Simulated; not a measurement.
K₃VS₄: a ladder of calculations

Cell of run 1: a Materials Project structure (computed, not necessarily an observed phase) whose atoms were relaxed with PBE, the cell held.

```cif
data_K3VS4
_symmetry_space_group_name_H-M 'Pnma'
_symmetry_Int_Tables_number 62
_cell_length_a 9.1511
_cell_length_b 10.5830
_cell_length_c 9.2085
_cell_angle_alpha 90.000
_cell_angle_beta 90.000
_cell_angle_gamma 90.000
loop_
_atom_site_label
_atom_site_type_symbol
_atom_site_symmetry_multiplicity
_atom_site_Wyckoff_symbol
_atom_site_fract_x
_atom_site_fract_y
_atom_site_fract_z
K1 K 8 d 0.0531 0.9550 0.2077
K2 K 4 c 0.1381 0.2500 0.4167
V V 4 c 0.7833 0.7500 0.0144
S17 S 8 d 0.3317 0.0819 0.0510
S18 S 4 c 0.1975 0.2500 0.7520
S22 S 4 c 0.9997 0.2500 0.0798
```

One atom of each set is listed.

All runs are DFT with the program (plane waves and PAW, scalar-relativistic unless spin–orbit coupling is named, Γ-centred meshes, Fermi–Dirac smearing where given) in this cell.

Run 1: PBE, atoms relaxed; 420 eV, 3×3×3 k-points, smearing 0.02 eV.
Run 2: r2SCAN, at the relaxed atoms; 500 eV, 3×3×3 k-points, smearing 0.02 eV.
Run 3: LDA, at the relaxed atoms; 420 eV, 3×3×3 k-points, smearing 0.02 eV.

```
run  S17 V_zz (η)  S18 V_zz (η)  S22 V_zz (η)
  1   0.83 (0.13)   1.67 (0.44)   0.80 (0.66)
```

The results of the other runs, out of order. V_zz in 10²¹ V/m²; 3 of the 6 sets of like atoms are followed.

```json
{"result": "A", "S17 V_zz (η)": "0.36 (0.12)", "S18 V_zz (η)": "1.13 (0.69)", "S22 V_zz (η)": "-0.39 (0.70)"}
{"result": "B", "S17 V_zz (η)": "1.37 (0.13)", "S18 V_zz (η)": "2.27 (0.34)", "S22 V_zz (η)": "1.41 (0.28)"}
```

Q: Which result belongs to which run?

A: A is run 3, B is run 2. On some sites the largest principal value moves to another axis from run to run, and the sign of V_zz can flip with it.

In run 3 the atoms aren't at the calculated equilibrium (largest force 0.38 eV/Å).

Cost: 3 timed runs behind this (inputs of 32 atoms) took 34 to 77 s of wall time each, on 4 threads of Arm Neoverse V2. Launch command: `dft run input.yaml --threads 4 --pin off --max-ram 10240MiB --backend cpu --events-out ev --progress --plain --runs-dir out`. The hosts were shared with other jobs. The program was a development build.
